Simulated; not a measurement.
Density of states of SiRh (P2_13, a = 4.718 Å, b = 4.718 Å, c = 4.718 Å, α = 90.00°, β = 90.00°, γ = 90.00°), in states per eV and primitive cell, averaged over bins of 0.3 eV. Level of theory: DFT PBE, scalar-relativistic, plane waves, PAW.

Cutoff 420 eV; k points 8×8×8 on the computed 8-atom cell (Γ-centred); Gaussian smearing, width 0.10 eV; no spin polarisation.

The cell is relaxed at this level. The states (both spins) are summed by tetrahedra on a 12×12×12 mesh at the self-consistent density. Energies are bin centres; the table starts no lower than −8 eV and ends at 6 eV, or lower where the solved bands end.

It is a metal at this level.

```
E − E_F (eV) total Rh 4d Si 3p Si 3s Rh 5s
       -7.90   1.90   0.79   0.14   0.90   0.06
       -7.60   0.00   0.00   0.00   0.00   0.00
       -7.30   0.00   0.00   0.00   0.00   0.00
       -7.00   0.79   0.20   0.44   0.03   0.10
       -6.70   2.88   0.92   1.49   0.16   0.27
       -6.40   5.06   2.16   2.35   0.21   0.27
       -6.10   3.82   1.80   1.57   0.18   0.22
       -5.80   2.62   1.24   1.10   0.09   0.15
       -5.50   6.86   3.81   2.51   0.16   0.27
       -5.20   5.08   3.10   1.69   0.10   0.12
       -4.90   7.44   4.77   2.27   0.17   0.12
       -4.60   6.40   4.56   1.50   0.13   0.11
       -4.30  10.84   8.61   1.62   0.17   0.25
       -4.00   6.76   5.55   0.86   0.09   0.12
       -3.70  10.86   8.54   1.76   0.17   0.16
       -3.40   9.08   6.82   1.70   0.23   0.14
       -3.10   5.49   4.19   1.00   0.08   0.10
       -2.80   8.71   6.83   1.35   0.19   0.14
       -2.50   9.35   7.65   1.30   0.11   0.09
       -2.20   9.67   8.20   0.99   0.17   0.09
       -1.90   7.35   6.47   0.57   0.09   0.07
       -1.60   6.30   5.46   0.51   0.09   0.07
       -1.30   4.51   3.68   0.48   0.13   0.07
       -1.00   4.21   3.54   0.45   0.09   0.03
       -0.70   5.88   4.33   1.10   0.18   0.09
       -0.40   5.17   3.42   1.28   0.21   0.08
       -0.10   1.74   1.10   0.45   0.07   0.06
        0.20   0.55   0.37   0.12   0.03   0.01
        0.50   1.49   0.93   0.35   0.15   0.02
        0.80   3.61   1.98   1.00   0.48   0.05
        1.10   2.78   1.33   0.89   0.42   0.04
        1.40   2.40   1.05   0.70   0.55   0.03
        1.70   3.06   1.31   0.71   0.94   0.03
        2.00   4.34   1.54   1.40   1.14   0.10
        2.30   4.46   1.44   1.67   0.99   0.15
        2.60   3.13   0.90   1.25   0.71   0.12
        2.90   2.28   0.66   1.04   0.35   0.10
        3.20   5.26   1.34   2.45   0.68   0.45
        3.50   3.54   0.79   1.77   0.37   0.34
        3.80   3.46   0.68   1.71   0.28   0.43
        4.10   3.95   0.67   1.91   0.28   0.60
        4.40   5.27   0.80   2.57   0.31   0.84
        4.70   4.09   0.55   2.10   0.22   0.60
        5.00   3.16   0.40   1.57   0.14   0.51
        5.30   3.52   0.43   1.71   0.15   0.59
        5.60   4.19   0.44   1.85   0.14   0.79
```

The columns after the total are the main Löwdin projections on the occupied valence shells of the potentials; 1 other is left out. The rest of the total lies in those, in shells that are empty in the free atom, which aren't projected, and between the atoms.

Whether SiRh exists in this form wasn't checked.

Cost: 1 run of about 3.2 core-minutes, on Arm Neoverse V2 (shared hosts).